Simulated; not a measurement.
TaC: single point with PBE

TaC:

```
Ta C
1.0
     0.00000    2.22300    2.22300
     2.22300    0.00000    2.22300
     2.22300    2.22300    0.00000
Ta C
1 1
Direct
  0.00000 0.00000 0.00000
  0.50000 0.50000 0.50000
```

* Program: an electronic-structure code
* Task: single point
* Functional: PBE
* Potentials or basis: all-electron LAPW, scalar-relativistic
* Cutoff: 330 eV (chosen from the basis error)
* Basis error allowed: 0.001 eV/atom
* k mesh: 10 × 10 × 10
* Occupations: gaussian, width 0.029 eV
* Spin: no spin polarisation

```yaml
Pressure: 6.5 GPa
Band_gap_on_the_k_mesh: none (metal or under the smearing width)
```

Levels at points of the mesh, in eV from the Fermi level:
| k point | band 23 | band 24 | band 25 | band 26 | band 27 | band 28 |
| --- | --- | --- | --- | --- | --- | --- |
| (0.00, 0.00, 0.00) | -1.26 | -1.26 | -0.42 | -0.42 | -0.42 | 0.75 |
| (0.00, 0.00, -0.50) | -5.44 | -5.44 | 2.83 | 2.83 | 3.82 | 5.43 |
| (0.00, -0.50, -0.50) | -4.50 | -1.69 | -1.69 | 2.73 | 4.23 | 4.23 |

It took 7.2 s on 1 thread of Intel(R) Xeon(R) Platinum 8488C (Sapphire Rapids), with other jobs on the host, peak memory 0.38 GiB.

The run has no spin-orbit coupling, so splittings on Ta are missing.
